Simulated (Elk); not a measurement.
**EuSi (Cmcm): Fourier components of the computed spin density**

```
Eu Si
1.0
     2.30182   -5.54670    0.00000
     2.30182    5.54670    0.00000
     0.00000    0.00000    3.94655
Eu Si
2 2
Direct
  0.14181 0.85819 0.75000
  0.85819 0.14181 0.25000
  0.43493 0.56507 0.75000
  0.56507 0.43493 0.25000
```

The geometry is a structure from the Materials Project, held fixed and not relaxed.

Settings: LDA, 6×6×7 k mesh, Fermi–Dirac smearing of 0.05 eV. Elk is version 11.2.3 with local patches, all-electron APW+lo. Site moments are integrated in spheres about the atoms. Seed fields start moments on Eu1↑, Eu2↑. DFT+U: U = 6.5 eV, J = 0.5 eV on Eu f.

Site moments (μB): Eu1 6.96, Eu2 6.96, Si3 -0.03, Si4 -0.03. Cell moment 14.34 μB.

F_M is the Fourier component of the spin density over the cell (no orbital part, no thermal factor), F_c that of the electron density; indices refer to the reciprocal vectors of the cell shown.

```csv
h k l,equivalent reflections,sin θ/λ (1/Å),size of F_M (μB/cell),size of F_c (e/cell)
0 0 0,1,0.000,14.337,154.00
-1 1 0,2,0.090,2.918,7.56
0 1 0,4,0.118,7.943,50.63
0 0 -1,2,0.127,0.000,0.00
1 -1 1,4,0.155,11.280,91.33
-1 0 1,8,0.173,8.469,91.73
-2 1 0,4,0.173,9.754,102.58
2 -2 0,2,0.180,9.781,98.38
1 -2 1,8,0.215,4.372,63.39
1 1 0,2,0.217,9.688,119.59
2 -2 -1,4,0.220,3.940,?
0 2 0,4,0.235,1.923,8.47
-2 3 0,4,0.250,2.207,16.62
-1 -1 1,4,0.251,0.000,0.00
0 0 2,2,0.253,8.610,113.72
0 2 -1,8,0.267,8.055,79.83
1 -1 2,4,0.269,1.719,8.18
3 -3 0,2,0.270,4.842,42.65
1 0 2,8,0.279,4.971,42.94
3 -2 -1,8,0.280,7.605,74.66
1 -3 0,4,0.282,?,85.27
-3 3 1,4,0.299,5.951,83.10
-1 2 2,8,0.307,6.389,84.95
1 -3 1,8,0.309,2.911,52.58
-2 2 2,4,0.311,?,82.10
2 1 0,4,0.329,4.129,39.94
```

Problem. What belongs in the row "2 -2 -1", column "size of F_c (e/cell)"?

Solution. 59.82.

Problem. What belongs in the row "1 -3 0", column "size of F_M (μB/cell)"?

Solution. 7.124.

Problem. Give the missing entry: row "-2 2 2", column "size of F_M (μB/cell)".

Solution. 6.408.

Elk makes no search for lower states. Spin–orbit coupling is left out although heavy atoms are present. With open f shells a run can end in a state that isn't the lowest. The magnetic state is the one that this cell and start allow. It needn't be the compound's measured order, which may need a larger cell or be absent.

Timing: the Elk run behind this (4 atoms in its input) took 5.1 min of wall time on 2 threads of Arm Neoverse V1. Command: `OMP_NUM_THREADS=2 elk`. The host was shared with other jobs.
